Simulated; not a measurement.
## Calculation log, TiPbO3 (P4mm) (phonons)

Method: r²SCAN, all-electron LAPW, scalar-relativistic.

The cell is the relaxed one with its volume scaled by 1.03; the atoms were then relaxed by PAW.

Launched as:

```sh
dft run input.yaml --threads 2 --pin off --max-ram 6144MiB --backend cpu --events-out ev --progress --plain --runs-dir out
```

Input file:

```yaml
crystal:
  lattice:
    - [3.88218985541, 0.0, 0.0]
    - [0.0, 3.88218985541, 0.0]
    - [0.0, 0.0, 4.51862360445]
  atoms:
    - { symbol: Ti, position: [0.5, 0.5, 0.523108862654] }
    - { symbol: Pb, position: [0.0, 0.0, -0.03369509498] }
    - { symbol: O, position: [0.5, 0.5, 0.13973264548] }
    - { symbol: O, position: [0.5, 0.0, 0.626026793423] }
    - { symbol: O, position: [0.0, 0.5, 0.626026793423] }
kpoints:
  mp_grid: { grid: [4, 4, 4] }
scf:
  occupations: { method: fixed }
hamiltonian:
  xc: r2scan
  pseudopotentials: { kind: all_electron, lapw: { basis_error: 0.0005 } }
phonons:
  supercell: [1, 1, 1]
```

Output:

```
Warning: RAYON_NUM_THREADS=2 ignored (pool sized by the plan → 2); use --threads N
LAPW: plane waves up to 12.460 Å⁻¹, error target 5.0e-4 eV per atom; small_component_spin mean_spin; O in spheres of 0.783 Å, 8 of its electrons in bands, Dirac shells []; Ti in spheres of 0.898 Å, 20 of its electrons in bands, ...
Engine: dft, x86_64-unknown-linux-gnu
Pseudopotentials: kind: all_electron
Pseudopotential: Ti, LAPW, valence charge 20, lapw/all_electron/scalar/gaussian/Ti, Koelling and Harmon's equation, gaussian nucleus
Pseudopotential: Pb, LAPW, valence charge 54, lapw/all_electron/scalar/gaussian/Pb, Koelling and Harmon's equation, gaussian nucleus
Pseudopotential: O, LAPW, valence charge 8, lapw/all_electron/scalar/gaussian/O, Koelling and Harmon's equation, gaussian nucleus
Functional definition: r2SCAN
  parameter k0 = 0.174
  parameter k1 = 0.065
  parameter a1 = 4.9479
  exchange = r2scan_x(k0 = k0, k1 = k1, a1 = a1)
  correlation = r2scan_c
davidson cushion auto → on  (no smearing: the cushion is to keep the highest requested band from converging to the state above it; pin scf.eigensolver.cushion to override)
Crystal: 5 atoms, lattice volume = 68.102 Å³
Basis set: ecut = 591.5037350193564 eV, 2209 PW (Γ), exchange–correlation at level 3
Bands: 59, of which v1, the nominal top of the filled ones, is band 49 counted from 1 (48 counted from 0)
Symmetry: 8 space group operations
k-points: 18 of 64 (time reversal used)
Non-local potential: Ti, projectors of the file, none
Non-local potential: Pb, projectors of the file, none
Non-local potential: O, projectors of the file, none
Initial density: superposition of atomic densities (chi_scale 0.1, normalization cell, long waves kept (reshape's long-wave potential 0.01 eV rms))
Initial wavefunctions: plane waves of lowest kinetic energy (no species holds an atomic orbital)
Functional: x = r2scan, c = r2scan; τ floored in thin density (d = 2e-4 eV/Å³)
iter 1 solved again at ethr=2.00e-2 eV; its pass at ethr=1.00e-1 eV (dr2=1.96e1 eV) is discarded
SCF iter   1: F=—  HF=-597533.104770 eV  |F-HF|=—  |Δ(HF+E_count)|=         —  Δρ=1.55e-1  dr2=1.96e1  dr2_τ=1.54e1  ethr=2.00e-2  ⟨swp⟩=2.0  Hψ=6683  notcnv=0
preconditioner: auto → Resta (q_TF=auto, 2.899 Å⁻¹)  ε∞=3.5  [insulator: Δε(μ)=4.435 eV  Ē_g=16.988 eV  n_scr=28 (ndim 8)  ℏωp=27.0 eV  f_vac=0.040  ε∞_Penn≈3.5]
SCF iter   2: F=—  HF=-597527.576647 eV  |F-HF|=—  |Δ(HF+E_count)|=    5.53e0  Δρ=7.27e-2  dr2=5.56e0  dr2_τ=1.36e1  ethr=2.00e-2  ⟨swp⟩=3.0  Hψ=3074  notcnv=0
SCF iter   3: F=—  HF=-597526.745294 eV  |F-HF|=—  |Δ(HF+E_count)|=   8.31e-1  Δρ=4.53e-2  dr2=1.84e0  dr2_τ=3.69e-1  ethr=5.67e-3  ⟨swp⟩=3.0  Hψ=3284  notcnv=0
SCF iter   4: F=—  HF=-597526.488034 eV  |F-HF|=—  |Δ(HF+E_count)|=         —  Δρ=1.69e-2  dr2=2.86e-1  dr2_τ=1.42e-1  ethr=1.87e-3  ⟨swp⟩=2.1  Hψ=3161  notcnv=0
the basis was enlarged: its passes take 2.1 MiB over the memory plan, 2 of 2 planned eigensolver slots
SCF iter   5: F=—  HF=-597526.510899 eV  |F-HF|=—  |Δ(HF+E_count)|=   2.29e-2  Δρ=9.29e-3  dr2=7.53e-2  dr2_τ=1.43e-1  ethr=2.92e-4  ⟨swp⟩=3.1  Hψ=3495  notcnv=0
[... 112 lines left out ...]
iter 8 solved again at ethr=1.00e-12 eV; its pass at ethr=1.20e-11 eV (dr2=5.01e-10 eV) is discarded
SCF iter   8: F=—  HF=-597526.495360 eV  |F-HF|=—  |Δ(HF+E_count)|=   1.30e-8  Δρ=9.19e-7  dr2=4.99e-10  dr2_τ=1.51e-8  ethr=2.45e-11 (applied; sched 1.00e-12)  ⟨swp⟩=2.0  Hψ=11540  notcnv=0
SCF iter   9: F=—  HF=-597526.495360 eV  |F-HF|=—  |Δ(HF+E_count)|=  8.15e-10  Δρ=4.61e-7  dr2=1.06e-10  dr2_τ=2.47e-9  ethr=3.45e-11 (applied; sched 1.00e-12)  ⟨swp⟩=2.0  Hψ=6579  notcnv=0
SCF iter  10: F=-597526.495360 eV  HF=-597526.495360 eV  |F-HF|=1.16e-10  |Δ(HF+E_count)|=   1.40e-9  Δρ=2.56e-7  dr2=3.47e-11  dr2_τ=1.00e-10  ethr=3.45e-11 (applied; sched 1.00e-12)  ⟨swp⟩=2.0  Hψ=6579  notcnv=0
SCF 9 converged in 10 iterations: F = -597526.495360 eV  dr2 = 3.47e-11
iter 1 solved again at ethr=4.64e-7 eV; its pass at ethr=1.00e-1 eV (dr2=4.55e-4 eV) is discarded
SCF iter   1: F=—  HF=-597526.495526 eV  |F-HF|=—  |Δ(HF+E_count)|=         —  Δρ=6.85e-4  dr2=4.62e-4  dr2_τ=2.09e-5  ethr=4.64e-7  ⟨swp⟩=4.2  Hψ=15866  notcnv=0
SCF iter   2: F=—  HF=-597526.495409 eV  |F-HF|=—  |Δ(HF+E_count)|=   1.17e-4  Δρ=3.96e-4  dr2=1.52e-4  dr2_τ=2.73e-6  ethr=4.64e-7  ⟨swp⟩=2.6  Hψ=6630  notcnv=0
SCF iter   3: F=—  HF=-597526.495380 eV  |F-HF|=—  |Δ(HF+E_count)|=   2.91e-5  Δρ=1.78e-4  dr2=2.91e-5  dr2_τ=4.36e-5  ethr=1.55e-7  ⟨swp⟩=3.0  Hψ=7183  notcnv=0
SCF iter   4: F=—  HF=-597526.495377 eV  |F-HF|=—  |Δ(HF+E_count)|=   3.51e-6  Δρ=8.06e-5  dr2=4.77e-6  dr2_τ=4.35e-6  ethr=2.97e-8  ⟨swp⟩=3.0  Hψ=6817  notcnv=0
SCF iter   5: F=—  HF=-597526.495377 eV  |F-HF|=—  |Δ(HF+E_count)|=   5.20e-7  Δρ=2.71e-5  dr2=4.79e-7  dr2_τ=1.09e-6  ethr=4.87e-9  ⟨swp⟩=3.0  Hψ=6839  notcnv=0
SCF iter   6: F=—  HF=-597526.495377 eV  |F-HF|=—  |Δ(HF+E_count)|=   9.36e-8  Δρ=1.04e-5  dr2=6.59e-8  dr2_τ=2.46e-8  ethr=4.89e-10  ⟨swp⟩=3.0  Hψ=7026  notcnv=0
SCF iter   7: F=—  HF=-597526.495377 eV  |F-HF|=—  |Δ(HF+E_count)|=   4.66e-8  Δρ=4.49e-6  dr2=1.19e-8  dr2_τ=1.34e-8  ethr=6.73e-11  ⟨swp⟩=3.0  Hψ=7123  notcnv=0
iter 8 solved again at ethr=1.00e-12 eV; its pass at ethr=1.21e-11 eV (dr2=4.21e-10 eV) is discarded
SCF iter   8: F=—  HF=-597526.495377 eV  |F-HF|=—  |Δ(HF+E_count)|=   7.33e-9  Δρ=8.60e-7  dr2=4.19e-10  dr2_τ=7.52e-9  ethr=2.45e-11 (applied; sched 1.00e-12)  ⟨swp⟩=2.0  Hψ=11575  notcnv=0
SCF iter   9: F=—  HF=-597526.495377 eV  |F-HF|=—  |Δ(HF+E_count)|=   2.56e-9  Δρ=4.25e-7  dr2=1.02e-10  dr2_τ=4.09e-9  ethr=3.45e-11 (applied; sched 1.00e-12)  ⟨swp⟩=2.0  Hψ=6579  notcnv=0
SCF iter  10: F=-597526.495377 eV  HF=-597526.495377 eV  |F-HF|=6.98e-10  |Δ(HF+E_count)|=  5.82e-10  Δρ=2.51e-7  dr2=3.43e-11  dr2_τ=9.97e-11  ethr=3.45e-11 (applied; sched 1.00e-12)  ⟨swp⟩=2.0  Hψ=6579  notcnv=0
SCF 10 converged in 10 iterations: F = -597526.495377 eV  dr2 = 3.43e-11
SCF converged after 2 iterations
Free energy (F): -597526.495738 eV
Harris-Foulkes:  -597526.495738 eV  (|F-HF|=6.98e-10)
Internal energy: -597526.495738 eV  (E = F + TS)
E sigma→0 (E₀):  -597526.495738 eV
Fermi energy:    11.232532 eV
--- Per-component energies (eV) ---
  E_band       = -18558.865659
  E_kinetic    = 684547.086022
  E_xc         = -12506.323513
  E_electrostatic = -1269567.258247  (all electrons and nuclei)
  E_smearing   = -0.000000  (= −TS)
  E_closure    = 0.000000  (closes the sum)
  Σ components = -597526.495738   (vs F -597526.495738, Δ=0.00e0)
  Basis errors (estimates in eV, not in F): energy 3.9e-4 per atom: plane waves 3.7e-4 (2.0e-4 summed), levels above the bands 0.0e0, relativity 3.0e-7, radial functions 2.4e-5, core shells 5.1e-10; eigenvalues (radial functions ...
--- Forces (eV/Å), atoms counted from 1 ---
  atom   1  Ti    -0.00000000     0.00000000    -0.01289360
  atom   2  Pb    -0.00000000    -0.00000000    -0.00143767
  atom   3  O      0.00000000    -0.00000000     0.01718600
  atom   4  O      0.00000000     0.00000000    -0.00142544
  atom   5  O     -0.00000000    -0.00000000    -0.00142544
  max |Σ_I F_I| component: 3.85e-6 eV/Å
--- Phonons: 8 displaced members + reference (amplitude 0.01 Å, Σ member SCF iterations 77) ---
  symmetry images taken by strict's conditions (phonons.symmetry_images: auto; settled by no image being taken that strict refuses)
  ASR residual: 1.748e-3 → 0.000e0 eV/Å²; symmetrization residual: 4.253e-4 eV/Å²
  largest component of a force at the reference: 1.7e-2 eV/Å
  ASR residual per site (eV/Å²): 8.38e-4 2.04e-5 1.75e-3 1.53e-3 1.53e-3
  Γ frequencies (cm⁻¹): 0.00 0.00 0.00 95.28 95.28 169.99 235.96 235.96 272.54 272.54 286.95 401.07 485.29 485.29 753.57
  density of states and harmonic sums: on the 16×16×14 q-mesh, interpolated from the force constants of a 1×1×1 supercell (no non-analytic term)
  largest difference from the sums on the solved wave vectors: F 5.05e-1 eV, S 7.43e-4 and C_V 2.38e-4 eV/K
```

The run converged.

### Zone-centre phonons

Harmonic phonons of a crystal by Kohn-Sham DFT at the given cell, standard atomic masses, acoustic sum rule imposed; negative wavenumbers are unstable modes; optical zone-centre levels upwards with Mulliken labels, activity, and the element with most of the kinetic energy.

- Point group: 4mm

```tsv
number	phonon wavenumber (cm⁻¹)	label	infrared	raman	lead element
1	95.3	E	yes	yes	O
2	170	A1	yes	yes	O
3	236	E	yes	yes	O
4	272.5	E	yes	yes	O
5	287	B1	no	yes	O
6	401.1	A1	yes	yes	O
7	485.3	E	yes	yes	O
8	753.6	A1	yes	yes	O
```

Caveats: no spin-orbit coupling on heavy atoms; cell scaled away from its relaxed volume; zone-boundary modes aren't tested; no LO-TO term at the zone centre.

It took 11 min on 2 threads of Intel(R) Xeon(R) Platinum 8259CL CPU @ 2.50GHz (Skylake/Cascade Lake) (shared host), peak memory 1.2 GiB.
